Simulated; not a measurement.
Rb$_{2}$PtC$_{2}$, a database entry at a rescaled volume

```
CELL_PARAMETERS angstrom
5.36265 0.00000 0.00000
-2.68133 4.64419 0.00000
0.00000 0.00000 5.21852
ATOMIC_POSITIONS crystal
C 0.00000 0.00000 0.37940
C 0.00000 0.00000 0.62060
Pt 0.00000 0.00000 0.00000
Rb 0.33330 0.66670 0.27580
Rb 0.66670 0.33330 0.72420
```

Single point with LDA, no spin polarisation. Cutoff 420 eV, PAW datasets, 6×6×5 Γ-centred k mesh, fermi-dirac filling (width 0.1 eV).

- Forces: The largest is on C1 (and as large on other atoms): 1.19 eV/Å, components (0.00, 0.00, -1.19). It makes 180° with the line to a nearest neighbour, C2 at 1.26 Å, pointing away from it.
- Electronic structure: The gap is 1.12 eV, direct at the points sampled.
- Formation energy: -0.01 eV an atom against the elements' usual phases (free molecules for gases, crystals otherwise, with no correction for O₂ or N₂), too near zero to call. Relaxing would lower it.
- Stress: The pressure is -2.2 GPa (compression positive), so with the atoms held at these fractions the cell would first shrink; the forces are large, so a full relaxation may end otherwise. The principal stresses -3.2, -1.7, -1.7 GPa differ, so its shape would change too.

Origin: a database entry at a rescaled volume. Caveats: no spin-orbit coupling, which can shift this gap by tenths of an eV; the mesh misses a band edge that the path finds.

Run time: the run behind this (5 atoms in its input) took 40 s of wall time on one thread (processor not recorded). The program was a development build.
